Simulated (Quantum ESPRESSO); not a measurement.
**LiF (Griceite) in Quantum ESPRESSO: the effect of target pressure**

Crystal: LiF (Griceite).

```
CELL_PARAMETERS angstrom
0.00000 2.01400 2.01400
2.01400 0.00000 2.01400
2.01400 2.01400 0.00000
ATOMIC_POSITIONS crystal
F 0.50000 0.50000 0.50000
Li 0.00000 0.00000 0.00000
```

Alike in all runs:

| Item | Value |
| --- | --- |
| Program | Quantum ESPRESSO 7.5 |
| Task | relaxation of cell and atoms |
| Functional | LDA |
| Potentials or basis | SSSP 1.3 efficiency PBE |
| Cutoff | 857 eV |
| Density cutoff | 6884 eV |
| k mesh | 11 × 11 × 11 |
| Occupations | fermi-dirac, width 0.05 eV |
| Spin | no spin polarisation |

Each run relaxes the cell or the atoms first.

```tsv
target pressure	relaxed volume (Å³/atom)	gap on the mesh (eV)
0 GPa	7.54	9.39
2 GPa	7.37	9.61
5 GPa	7.16	9.92
10 GPa	6.86	10.38
20 GPa	6.40	11.18
30 GPa	?	?
```

Q: What does the run with target pressure 30 GPa give?

A: Relaxed volume 6.06 Å³/atom; gap on the mesh 11.86 eV.

Worked out: In Murnaghan's law V^(-B') rises as a straight line in P. The other rows fit best with B' = 3.8, V0 = 7.54 Å³/atom and B0 = 88 GPa, which gives 6.06 Å³/atom at 30 GPa, against the run's 6.06. A parabola through the other rows of the gap on the mesh, of slope 0.0498 eV per GPa there, extrapolates to 11.78 eV, against the run's 11.86.

Caveats: the potentials were made for another functional, which shifts forces and pressure; an odd mesh through Γ misses points on the zone boundary, where band edges often lie; the volume moved by over 15 % at a fixed basis, so the end points are rough (some runs).

Runs at the PBE level aren't shown here.

Cost: 6 timed runs behind this (LDA cell relaxation; inputs of 2 atoms) took 34 to 46 s of wall time each (median 40 s), on one thread of Arm Neoverse V1. Launch command: `OMP_NUM_THREADS=1 pw.x -in pw.in > pw.out`. The hosts were shared, so the times are rough.
